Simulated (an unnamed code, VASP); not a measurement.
**TiSi in VASP and in the unnamed code**

```
CELL_PARAMETERS angstrom
3.77345 0.00000 0.00000
0.00000 1.79457 2.12512
0.00000 -1.79457 2.12512
ATOMIC_POSITIONS crystal
Ti 0.00000 0.04484 0.04484
Si 0.50000 0.55666 0.55666
```

Change from the starting cell: volume scaled by 0.98.

Alike in both runs: task single point; functional PBE; k mesh 7 × 10 × 10; occupations fermi-dirac, width 0.05 eV; no spin polarisation.

|  | VASP | unnamed code |
| --- | --- | --- |
| version | VASP 6.6.1 | unnamed code |
| potentials or method | VASP PAW PBE potentials, release 64 (Ti_sv, Si) | unnamed-code PAW |
| plane-wave cutoff (eV) | 520 | 420 |
| valence electrons in the cell | 16 | 16 |

|  | VASP | unnamed code | unnamed code less VASP |
| --- | --- | --- | --- |
| gap on the k mesh at the Fermi level (eV) | none | none | - |
| pressure (GPa) | 2.7 | 2.7 | +0.08 |
| largest component of the traceless stress (GPa) | 1.58 | 1.55 | -0.032 |
| rms of the force components (eV/Å) | 0.030 | 0.030 | 0.0000 |

Atom by atom the forces differ by 0.000 eV/Å (rms over components). A gap of «none» marks a metal or a gap that the smearing closes.

How long it took:

- unnamed code: 1.8 s of wall time on 2 threads of an Arm Neoverse V2, started by `dft run input.yaml --threads 2 --pin off --max-ram 5120MiB --backend cpu --events-out ev --progress --plain --runs-dir out`.

Each run was timed once on a host shared with other jobs, which can slow it. A time includes anything else that the run computed. The unnamed code was a development build. These times show the scale of the cost.
